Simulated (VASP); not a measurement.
# SiRu (Pm-3m) in VASP: further runs

The runs below take SiRu through relaxation of cell and atoms, single point, with optB86b-vdW, LDA, PBE.

Everything below comes from runs of VASP 6.6.1. Logs are shortened: lines on timing, memory, paths and dates and some standing lists are left out, and cuts for length are marked.

### Step 1. Starting point

Symmetry: Pm-3m, No. 221, cubic system. The conventional cell has a = 2.916 Å, b = 2.916 Å, c = 2.916 Å, α = 90.00°, β = 90.00°, γ = 90.00°. Around Ru (site symmetry m-3m) lie 8 Si at 2.53 Å. Si (site symmetry m-3m) is surrounded by 8 Ru at 2.53 Å.

The cell comes from a database or a generator and needn't be the stable form of this composition.

### Step 2. Relaxation of cell and atoms, optB86b-vdW, spin-orbit coupling, no magnetisation

Contents of INCAR:

```
SYSTEM = SiRu
PREC = Accurate
ENCUT = 600
EDIFF = 1E-6
ISMEAR = 0
SIGMA = 0.05
LREAL = .False.
LASPH = .True.
NELM = 80
ALGO = Normal
ISIF = 3
LWAVE = .False.
LCHARG = .False.
LNONCOLLINEAR = .True.
MAGMOM = 0 0 0 0 0 0
LORBIT = 11
LSORBIT = .True.
GGA_COMPAT = .False.
LMAXMIX = 4
GGA = MK
LUSE_VDW = .True.
AGGAC = 0.0
PARAM1 = 0.1234
PARAM2 = 1.0
IBRION = 2
NSW = 40
EDIFFG = -0.005
```

Contents of KPOINTS:

```
regular mesh
0
Gamma
  7 7 7
  0 0 0
```

Contents of POSCAR:

```
SiRu
1.0
    2.9161240700      0.0000000000      0.0000000000
    0.0000000000      2.9161240700      0.0000000000
    0.0000000000      0.0000000000      2.9161240700
Ru Si
1 1
Direct
    0.0000000000      0.0000000000      0.0000000000
    0.5000000000      0.5000000000      0.5000000000
```

Potentials or basis: VASP PAW PBE potentials, release 64 (Ru_pv, Si).

Run with:

```bash
cat potpaw_PBE.64/Ru_pv/POTCAR potpaw_PBE.64/Si/POTCAR > POTCAR
mpirun -np 1 vasp_ncl > vasp.out
```

OUTCAR:

```text
SYSTEM = SiRu
   PREC = Accurate
   ENCUT = 600
   EDIFF = 1E-6
   ISMEAR = 0
   LREAL = .False.
   LASPH = .True.
   NELM = 80
   ISIF = 3
   LNONCOLLINEAR = .True.
   LORBIT = 11
   LSORBIT = .True.
   GGA = MK
   IBRION = 2
   NSW = 40
   EDIFFG = -0.005

 ion  position               nearest neighbor table
   1  0.000  0.000  0.000-   2 2.53   2 2.53   2 2.53   2 2.53   2 2.53   2 2.53   2 2.53   2 2.53

   2  0.500  0.500  0.500-   1 2.53   1 2.53   1 2.53   1 2.53   1 2.53   1 2.53   1 2.53   1 2.53

  LATTYP: Found a simple cubic cell.
 ALAT       =     2.9161240700

  Lattice vectors:

 A1 = (   2.9161240700,   0.0000000000,   0.0000000000)
 A2 = (   0.0000000000,   2.9161240700,   0.0000000000)
 A3 = (   0.0000000000,   0.0000000000,   2.9161240700)

Analysis of symmetry for initial positions (statically):
=====================================================================
 Subroutine PRICEL returns:
 Original cell was already a primitive cell.

 Routine SETGRP: Setting up the symmetry group for a
 simple cubic supercell.

 Subroutine GETGRP returns: Found 48 space group operations
 (whereof 48 operations were pure point group operations)
 out of a pool of 48 trial point group operations.

The static configuration has the point symmetry O_h .

Analysis of symmetry for dynamics (positions and initial velocities):
=====================================================================
 Subroutine PRICEL returns:
 Original cell was already a primitive cell.

 Routine SETGRP: Setting up the symmetry group for a
 simple cubic supercell.

 Subroutine GETGRP returns: Found 48 space group operations
 (whereof 48 operations were pure point group operations)
 out of a pool of 48 trial point group operations.

The dynamic configuration has the point symmetry O_h .

Analysis of structural, dynamic, and magnetic symmetry:
=====================================================================
 Subroutine PRICEL returns:
 Original cell was already a primitive cell.

 Routine SETGRP: Setting up the symmetry group for a
 simple cubic supercell.

 Subroutine GETGRP returns: Found 48 space group operations
 (whereof 48 operations were pure point group operations)
 out of a pool of 48 trial point group operations.

The overall configuration has the point symmetry O_h .

 Subroutine INISYM returns: Found 48 space group operations
 (whereof 48 operations are pure point group operations),
 and found     1 'primitive' translations

----------------------------------------------------------------------------------------

                                     Primitive cell

  volume of cell :      24.7981

  direct lattice vectors                    reciprocal lattice vectors
     2.916124070  0.000000000  0.000000000     0.342920938  0.000000000  0.000000000
     0.000000000  2.916124070  0.000000000     0.000000000  0.342920938  0.000000000
     0.000000000  0.000000000  2.916124070     0.000000000  0.000000000  0.342920938

  length of vectors
     2.916124070  2.916124070  2.916124070     0.342920938  0.342920938  0.342920938

  position of ions in fractional coordinates (direct lattice)
     0.000000000  0.000000000  0.000000000
     0.500000000  0.500000000  0.500000000

  ion indices of the primitive-cell ions
   primitive index   ion index
                 1           1
                 2           2

----------------------------------------------------------------------------------------

 KPOINTS: regular mesh

Automatic generation of k-mesh.
 Grid dimensions read from file:
 generate k-points for:    7    7    7

 Generating k-lattice:

  Cartesian coordinates                     Fractional coordinates (reciprocal lattice)
     0.048988705  0.000000000  0.000000000     0.142857143  0.000000000  0.000000000
     0.000000000  0.048988705  0.000000000     0.000000000  0.142857143  0.000000000
[... 64 lines left out ...]
   NELECT =      18.0000    total number of electrons
   NUPDOWN=      -1.0000    fix difference up-down
   EMIN   =  10.00;   EMAX   =-10.00  energy-range for DOS
   EFERMI =   0.00;   METHOD = LEGACY
   ISMEAR =     0;   SIGMA  =   0.05  broadening in eV -4-tet -1-fermi 0-gaus
   EFERMI_NEDOS =   21; number of points for ismear=-14 and -15
   IALGO  =     38    algorithm
   IMIX   =      4    mixing-type and parameters
     AMIX     =   0.40;   BMIX     =  1.00
     AMIX_MAG =   1.60;   BMIX_MAG =  1.00
  volume/ion in A,a.u.               =      12.40        83.67
  Fermi-wavevector in a.u.,A,eV,Ry     =   1.471272  2.780301 29.451737  2.164642
  Thomas-Fermi vector in A             =   2.586428
   LORBIT       =     11    0 simple, 1 ext, 2 COOP (PROOUT), +10 PAW based schemes
   GGA     = MK    functional components
   LHFCALC =     F    Hartree Fock is set to
   AEXX    =    0.0000 exact exchange contribution
   IVDW_NL    =     1    kernel type
   BPARAM     = 6.3000
   IVDW    =     0    specifies the selected vdW correction
   LEPSILON=     F    determine dielectric tensor
   LRPA    =     F    only Hartree local field effects (RPA)
 conjugate gradient relaxation of ions
 Gauss-broadening in eV      SIGMA  =   0.05
  energy-cutoff  :      600.00
  volume of cell :       24.80
 maximum number of plane-waves:      1692
 NGX is ok and might be reduce to    24
   NGX = 11   NGY = 11   NGZ = 11

--------------------------------------- Ionic step        1  -------------------------------------------

 number of electron      18.0000002 magnetization       0.0000000      0.0000000      0.0000000

 number of electron      18.0000002 magnetization       0.0000000      0.0000000     -0.0000000

 number of electron      18.0000002 magnetization      -0.0000000     -0.0000000      0.0000000

 Free energy of the ion-electron system (eV)
  ---------------------------------------------------
  ext. energy  EPLUGINS =         0.00000000
  ---------------------------------------------------
  free energy    TOTEN  =       -11.96475981 eV

  energy without entropy =      -11.96224842  energy(sigma->0) =      -11.96350412

------------------------ aborting loop because EDIFF is reached ----------------------------------------

  FORCE on cell =-STRESS in cart. coord.  units (eV):
  Direction    XX          YY          ZZ          XY          YZ          ZX
  --------------------------------------------------------------------------------------
  -------------------------------------------------------------------------------------
  Total        0.7499336      0.7499336      0.7499336      0.0000000     -0.0000000      0.0000000
  in kB       48.4524114     48.4524114     48.4524114      0.0000000     -0.0000000      0.0000000
  external PRESSURE =      48.4524114 kB  Pullay stress =       0.0000000 kB
[... 67 lines left out ...]
 number of electron      18.0000002 magnetization       0.0000000     -0.0000000     -0.0000000

 number of electron      18.0000002 magnetization      -0.0000000      0.0000000      0.0000000

 Free energy of the ion-electron system (eV)
  ---------------------------------------------------
  ext. energy  EPLUGINS =         0.00000000
  ---------------------------------------------------
  free energy    TOTEN  =       -11.97132340 eV

  energy without entropy =      -11.96881258  energy(sigma->0) =      -11.97006799

 E-fermi :  12.9638     XC(G=0): -13.1749

 val. band max:       12.9432331002   @ k =   0.4286   0.4286   0.4286
 cond. band min:      12.9704652784   @ k =   0.4286   0.4286   0.2857
 fundamental gap:      0.0272321782
 Fermi energy:        12.9638335874

 k-point     1 :       0.0000    0.0000    0.0000
  band No.  band energies     occupation
      1     -31.9673      1.00000
      2     -31.9673      1.00000
      3     -28.6804      1.00000
      4     -28.6804      1.00000
      5     -28.6804      1.00000
      6     -28.6804      1.00000
[... 602 lines left out ...]
  energy  without entropy=      -11.9688125810  energy(sigma->0) =      -11.97006799

Total vdW correction in eV:      2.0866346

 reached required accuracy - stopping structural energy minimisation

 Spin-Orbit-Coupling matrix elements

 Ion:    1  E_soc:     -0.2587856
 l=   1
     0.0000000    -0.0367467    -0.0367467
    -0.0367467     0.0000000    -0.0367467
    -0.0367467    -0.0367467     0.0000000
 l=   2
     0.0000000    -0.0011858     0.0000000    -0.0011858    -0.0051985
    -0.0011858     0.0000000    -0.0038989    -0.0011858    -0.0012996
     0.0000000    -0.0038989     0.0000000    -0.0038989     0.0000000
    -0.0011858    -0.0011858    -0.0038989     0.0000000    -0.0012996
    -0.0051985    -0.0012996     0.0000000    -0.0012996     0.0000000
 l=   3
     0.0000000     0.0000000     0.0000000     0.0000000     0.0000000     0.0000000     0.0000000
     0.0000000     0.0000000     0.0000000     0.0000000     0.0000000     0.0000000     0.0000000
     0.0000000     0.0000000     0.0000000     0.0000000     0.0000000     0.0000000     0.0000000
     0.0000000     0.0000000     0.0000000     0.0000000     0.0000000     0.0000000     0.0000000
     0.0000000     0.0000000     0.0000000     0.0000000     0.0000000     0.0000000     0.0000000
     0.0000000     0.0000000     0.0000000     0.0000000     0.0000000     0.0000000     0.0000000
     0.0000000     0.0000000     0.0000000     0.0000000     0.0000000     0.0000000     0.0000000

 Ion:    2  E_soc:     -0.0006503
 l=   1
     0.0000000    -0.0001084    -0.0001084
    -0.0001084     0.0000000    -0.0001084
    -0.0001084    -0.0001084     0.0000000
 l=   2
     0.0000000     0.0000000     0.0000000     0.0000000     0.0000000
     0.0000000     0.0000000     0.0000000     0.0000000     0.0000000
     0.0000000     0.0000000     0.0000000     0.0000000     0.0000000
     0.0000000     0.0000000     0.0000000     0.0000000     0.0000000
     0.0000000     0.0000000     0.0000000     0.0000000     0.0000000
 l=   3
     0.0000000     0.0000000     0.0000000     0.0000000     0.0000000     0.0000000     0.0000000
     0.0000000     0.0000000     0.0000000     0.0000000     0.0000000     0.0000000     0.0000000
     0.0000000     0.0000000     0.0000000     0.0000000     0.0000000     0.0000000     0.0000000
     0.0000000     0.0000000     0.0000000     0.0000000     0.0000000     0.0000000     0.0000000
     0.0000000     0.0000000     0.0000000     0.0000000     0.0000000     0.0000000     0.0000000
     0.0000000     0.0000000     0.0000000     0.0000000     0.0000000     0.0000000     0.0000000
     0.0000000     0.0000000     0.0000000     0.0000000     0.0000000     0.0000000     0.0000000

 total charge

# of ion       s       p       d       tot
------------------------------------------
    1        0.324   6.301   6.242  12.867
    2        0.744   0.832   0.000   1.577
--------------------------------------------------
tot          1.068   7.133   6.242  14.444

 magnetization (x)

# of ion       s       p       d       tot
------------------------------------------
    1       -0.000   0.000  -0.000  -0.000
    2        0.000  -0.000   0.000  -0.000
--------------------------------------------------
tot         -0.000  -0.000  -0.000  -0.000

 magnetization (y)

# of ion       s       p       d       tot
------------------------------------------
    1        0.000  -0.000  -0.000  -0.000
    2        0.000   0.000   0.000   0.000
--------------------------------------------------
tot          0.000   0.000  -0.000   0.000

 magnetization (z)

# of ion       s       p       d       tot
------------------------------------------
    1       -0.000   0.000   0.000   0.000
    2        0.000  -0.000   0.000  -0.000
--------------------------------------------------
tot         -0.000   0.000   0.000   0.000
```

Run time: 2.4 min. Hardware: 1 thread of Intel Xeon Platinum 8559C (Emerald Rapids), shared host; peak memory 0.35 GiB.

Results:

| Item | Value |
| --- | --- |
| Free energy | -11.9713 eV |
| Relaxed volume | 12.62 Å³/atom |
| Relaxed cell | a = 2.934 Å, b = 2.934 Å, c = 2.934 Å, α = 90.00°, β = 90.00°, γ = 90.00° |
| Space group after relaxing (to 0.05 Å) | Pm-3m (No. 221) |
| Energy gained by relaxing | 3.3 meV/atom |
| Ionic steps | 3 |
| Pressure after relaxing | 0.0 GPa |
| Valence electrons inside the program's atomic spheres | Ru 12.87; Si 1.58 |

The path:
```csv
step,energy change (eV),largest force (eV/Å),pressure (GPa),volume (Å³)
1,0.0000,0.0000,4.85,24.80
2,0.0193,0.0000,-8.66,26.17
3,-0.0066,0.0000,-0.04,25.25
```

Final structure:
```
Ru Si
1.0
     2.93365    0.00000    0.00000
     0.00000    2.93365    0.00000
     0.00000    0.00000    2.93365
Ru Si
1 1
Direct
  0.00000 0.00000 0.00000
  0.50000 0.50000 0.50000
```

Caveat: the PAW data sets were made with another functional, which shifts forces and pressure a little.

### Step 3. Relaxation of cell and atoms, LDA

Contents of run.py:

```python
from ase.calculators.vasp import Vasp
from ase.filters import FrechetCellFilter
from ase.io import read
from ase.optimize import FIRE

atoms = read('POSCAR')
calc = Vasp(
    directory='calc',
    xc='lda',
    pp='LDA',
    setups='recommended',
    pp_version='54',
    prec='Accurate',
    encut=600,
    ediff=0.0001,
    ismear=-5,
    sigma=0.05,
    lreal=False,
    lasph=True,
    nelm=80,
    algo='Normal',
    isif=2,
    lwave=False,
    lcharg=False,
    kspacing=0.4,
)
atoms.calc = calc
opt = FIRE(FrechetCellFilter(atoms), trajectory='relax.traj')
converged = opt.run(fmax=0.005, steps=40)
print('converged:', converged)

print('energy (eV):', atoms.get_potential_energy())
print('free energy (eV):', atoms.get_potential_energy(force_consistent=True))
print('forces (eV/A):')
print(atoms.get_forces())
print('stress (eV/A^3, Voigt):', atoms.get_stress())
print('Fermi level (eV):', calc.get_fermi_level())
print('cell (A, degrees):', atoms.cell.cellpar())
print('volume (A^3):', atoms.get_volume())
print('scaled positions:')
print(atoms.get_scaled_positions())
```

POSCAR is that of step 2.

Potentials or basis: VASP PAW LDA potentials, release 54 (Ru_pv, Si).

Run with:

```bash
python run.py
```

Standard output:

```text
Step     Time          Energy          fmax
FIRE:    0      -18.065671        0.365459
FIRE:    1      -18.068951        0.283460
FIRE:    2      -18.071686        0.072613
FIRE:    3      -18.069962        0.167103
FIRE:    4      -18.070193        0.153031
FIRE:    5      -18.070601        0.126335
FIRE:    6      -18.071070        0.088426
FIRE:    7      -18.071459        0.043473
FIRE:    8      -18.071743        0.004195
converged: True
energy (eV): -18.07174301
free energy (eV): -18.07174301
forces (eV/A):
[[0. 0. 0.]
 [0. 0. 0.]]
stress (eV/A^3, Voigt): [ 0.00034464  0.00034464  0.00034464 -0.          0.         -0.        ]
Fermi level (eV): 14.27749178
cell (A, degrees): [ 2.89832943  2.89832943  2.89832943 90.         90.         90.        ]
volume (A^3): 24.346875874047747
scaled positions:
[[0.  0.  0. ]
 [0.5 0.5 0.5]]
```

OUTCAR:

```text
ENCUT = 600.000000
   EDIFF = 1.00e-04
   PREC = Accurate
   ISIF = 2
[... 538 lines left out ...]
      0.00000      0.00000      0.00000         0.000000      0.000000      0.000000
      1.44916      1.44916      1.44916         0.000000      0.000000      0.000000
 -----------------------------------------------------------------------------------
    total drift:                                0.000000      0.000000      0.000000

  FREE ENERGIE OF THE ION-ELECTRON SYSTEM (eV)
  ---------------------------------------------------
  free  energy   TOTEN  =       -18.0717430078 eV

  energy  without entropy=      -18.0717430078  energy(sigma->0) =      -18.07174301
```

INCAR:

```text
ENCUT = 600.000000
KSPACING = 0.400000
SIGMA = 0.050000
EDIFF = 1.00e-04
ALGO = Normal
PREC = Accurate
ISIF = 2
ISMEAR = -5
NELM = 80
LASPH = .TRUE.
LCHARG = .FALSE.
LWAVE = .FALSE.
LREAL = .FALSE.
```

It used 30 s of CPU time on 1 thread of Intel(R) Xeon(R) Platinum 8559C (Emerald Rapids), on a shared host, which was overloaded at the time.

The run converged, but some of its settings lie outside the range that counts as converged (typed here: EDIFF = 0.0001; KSPACING = 0.4), so its numbers aren't taken as properties of the crystal.

Results:

- Free energy: -18.0717 eV
- Relaxed volume: 12.17 Å³/atom
- Relaxed cell: a = 2.898 Å, b = 2.898 Å, c = 2.898 Å, α = 90.00°, β = 90.00°, γ = 90.00°
- Space group after relaxing (to 0.05 Å): Pm-3m (No. 221)
- Energy gained by relaxing: 3.0 meV/atom
- Ionic steps: 9
- Pressure after relaxing: -0.1 GPa
- Band gap on the k mesh: none (metal or under the smearing width)

Caveat: tetrahedron occupations give inexact forces and stress in metals.

### Step 4. Single point, PBE

Contents of INCAR:

```
SYSTEM = SiRu
  PREC = Accurate
  ENCUT = 520
  EDIFF = 1E-6
  ISMEAR = 0
  SIGMA = 0.02
  LREAL = .False.
  LASPH = .True.
  NELM = 80
  ALGO = Normal
  ISIF = 2
  LWAVE = .False.
  LCHARG = .True.
  GGA = PE
  LELF = .True.
  LVHAR = .True.
  NBANDS = 16
```

Contents of KPOINTS:

```
Automatic mesh
0
Gamma
  9 9 9
  0 0 0
```

POSCAR, as its differences from that of step 3:

```diff
@@ -7,4 +7,4 @@
 1 1
-Direct
+Cartesian
     0.0000000000      0.0000000000      0.0000000000
-    0.5000000000      0.5000000000      0.5000000000
+    1.4580620350      1.4580620350      1.4580620350
```

Potentials or basis: VASP PAW PBE potentials, release 64 (Ru_pv, Si).

Run with:

```bash
cat potpaw_PBE.64/Ru_pv/POTCAR potpaw_PBE.64/Si/POTCAR > POTCAR
mpirun -np 1 vasp_std > vasp.out
```

Wall time 7 s (1 thread of AMD EPYC 9R45 (Zen 5), shared host); peak memory 0.11 GiB.

It converged, with:

```
Free energy            : -15.8921 eV
Pressure               : 5.8 GPa
Band gap on the k mesh : none (metal or under the smearing width)
```

Levels at points of the mesh, in eV from the Fermi level:
```csv
k point,band 5,band 6,band 7,band 8,band 9,band 10,band 11,band 12,band 13,band 14
"(0.00, 0.00, 0.00)",-5.18,-5.18,-0.95,-0.95,-0.95,2.61,2.61,2.61,9.39,9.39
```

### Step 5. Single point, PBE

Contents of run.py:

```python
from ase.calculators.vasp import Vasp
from ase.dft.bandgap import bandgap
from ase.spacegroup import crystal

atoms = crystal(
    ['Ru', 'Si'],
    basis=[[0.0, 0.0, 0.0], [0.5, 0.5, 0.5]],
    spacegroup=221,
    setting=1,
    cellpar=[2.91612407, 2.91612407, 2.91612407, 90.0, 90.0, 90.0],
    primitive_cell=True,
)
calc = Vasp(
    directory='calc',
    xc='pbe',
    pp='PBE',
    setups='recommended',
    prec='Accurate',
    encut=520,
    ediff=1e-06,
    ismear=0,
    sigma=0.02,
    lreal=False,
    lasph=True,
    nelm=100,
    algo='Normal',
    isif=2,
    lwave=False,
    lcharg=False,
    kpts=[9, 9, 9],
    gamma=True,
    nbands=16,
)
atoms.calc = calc

print('energy (eV):', atoms.get_potential_energy())
print('free energy (eV):', atoms.get_potential_energy(force_consistent=True))
print('forces (eV/A):')
print(atoms.get_forces())
print('stress (eV/A^3, Voigt):', atoms.get_stress())
print('Fermi level (eV):', calc.get_fermi_level())
gap, top, bottom = bandgap(calc)
print('band gap (eV):', gap, 'from (spin, k, band)', top, 'to', bottom)
```

Run with:

```bash
python run.py
```

It took 12 s on 1 thread of AMD EPYC 9R45 (Zen 5), shared host; peak memory 0.11 GiB.

Results (log left out):

```
Free energy            : -15.8921 eV
Pressure               : 5.8 GPa
Band gap on the k mesh : none (metal or under the smearing width)
```

Levels at points of the mesh, in eV from the Fermi level:
```csv
k point,band 5,band 6,band 7,band 8,band 9,band 10,band 11,band 12,band 13,band 14
"(0.00, 0.00, 0.00)",-5.18,-5.18,-0.95,-0.95,-0.95,2.61,2.61,2.61,9.39,9.39
```
